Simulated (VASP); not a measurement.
A run of VASP 6.6.1 is set up as follows.

POSCAR

```
LiBr
1.0
    0.0000000000      2.7506500000      2.7506500000
    2.7506500000      0.0000000000      2.7506500000
    2.7506500000      2.7506500000      0.0000000000
Br Li
1 1
Direct
    0.5000000000      0.5000000000      0.5000000000
    0.0000000000      0.0000000000      0.0000000000
```

INCAR.step1

```
SYSTEM = LiBr
PREC = Accurate ; ENCUT = 520
EDIFF = 1E-6 ; ISMEAR = 0
SIGMA = 0.02 ; LREAL = .FALSE.
LASPH = .TRUE. ; NELM = 60
ALGO = Normal ; ISIF = 2
LWAVE = .FALSE. ; LCHARG = .TRUE.
GGA = PS ; NBANDS = 12
```

KPOINTS.step1

```
regular mesh
0
G
  8 8 8
  0 0 0
```

File INCAR.step2:

```
SYSTEM = LiBr
PREC = Accurate ; ENCUT = 520
EDIFF = 1E-6 ; ISMEAR = 0
SIGMA = 0.05 ; LREAL = .FALSE.
LASPH = .TRUE. ; NELM = 60
ALGO = Normal ; ISIF = 2
LWAVE = .FALSE. ; LCHARG = .FALSE.
GGA = PS ; NBANDS = 12
ICHARG = 11
```

KPOINTS.step2

```
path GXWKGLUWLK,UX
20
line-mode
reciprocal
 0.0000000000  0.0000000000  0.0000000000  G
 0.5000000000  0.0000000000  0.5000000000  X

 0.5000000000  0.0000000000  0.5000000000  X
 0.5000000000  0.2500000000  0.7500000000  W

 0.5000000000  0.2500000000  0.7500000000  W
 0.3750000000  0.3750000000  0.7500000000  K

 0.3750000000  0.3750000000  0.7500000000  K
 0.0000000000  0.0000000000  0.0000000000  G

 0.0000000000  0.0000000000  0.0000000000  G
 0.5000000000  0.5000000000  0.5000000000  L

 0.5000000000  0.5000000000  0.5000000000  L
 0.6250000000  0.2500000000  0.6250000000  U

 0.6250000000  0.2500000000  0.6250000000  U
 0.5000000000  0.2500000000  0.7500000000  W

 0.5000000000  0.2500000000  0.7500000000  W
 0.5000000000  0.5000000000  0.5000000000  L

 0.5000000000  0.5000000000  0.5000000000  L
 0.3750000000  0.3750000000  0.7500000000  K

 0.6250000000  0.2500000000  0.6250000000  U
 0.5000000000  0.0000000000  0.5000000000  X
```

Potentials or basis: VASP PAW PBE potentials, release 64 (Br, Li_sv).

Launch:

```console
$ cat potpaw_PBE.64/Br/POTCAR potpaw_PBE.64/Li_sv/POTCAR > POTCAR
$ cp INCAR.step1 INCAR
$ cp KPOINTS.step1 KPOINTS
$ mpirun -np 1 vasp_std > vasp.out
$ cp INCAR.step2 INCAR
$ cp KPOINTS.step2 KPOINTS
$ mpirun -np 1 vasp_std > vasp.out
```

Question: Predict the band gap along the path.

Answer: 4.77 eV, indirect (least direct gap 4.77 eV).

Question: Estimate the band gap on the k mesh.

Answer: 4.77 eV, direct.

Levels at the corners of the path, in eV from the valence-band top:
```
point  band 3  band 4  band 5  band 6  band 7  band 8
    Γ   -0.01   -0.01   -0.01    4.77   10.38   10.38
    X   -2.94   -1.16   -1.16    6.16    6.94   11.48
    X   -2.94   -1.16   -1.16    6.16    6.94   11.48
    W   -2.18   -2.18   -1.16    7.96    8.47    9.30
    W   -2.18   -2.18   -1.16    7.96    8.47    9.30
    K   -2.54   -1.88   -0.88    6.53    8.60   10.22
    K   -2.54   -1.88   -0.88    6.53    8.60   10.22
    Γ   -0.01   -0.01   -0.01    4.77   10.38   10.38
    Γ   -0.01   -0.01   -0.01    4.77   10.38   10.38
    L   -2.93   -0.27   -0.27    5.45    8.02    8.02
    L   -2.93   -0.27   -0.27    5.45    8.02    8.02
    U   -2.54   -1.88   -0.88    6.53    8.60   10.22
    U   -2.54   -1.88   -0.88    6.53    8.60   10.22
    W   -2.18   -2.18   -1.16    7.96    8.47    9.30
    W   -2.18   -2.18   -1.16    7.96    8.47    9.30
    L   -2.93   -0.27   -0.27    5.45    8.02    8.02
    L   -2.93   -0.27   -0.27    5.45    8.02    8.02
    K   -2.54   -1.88   -0.88    6.53    8.60   10.22
    U   -2.54   -1.88   -0.88    6.53    8.60   10.22
    X   -2.94   -1.16   -1.16    6.16    6.94   11.48
```

Caveat: the log is that of the step along the path at fixed density, whose energy, stress, charges and moments have no meaning. A hybrid or GW would open this gap; PBEsol tends to underestimate it.

The PBEsol band structure behind this (2 atoms in its input) needed 61 s of wall time on one MPI rank of Intel Xeon Platinum 8488C (Sapphire Rapids). The host was shared with other jobs, which can slow a run.
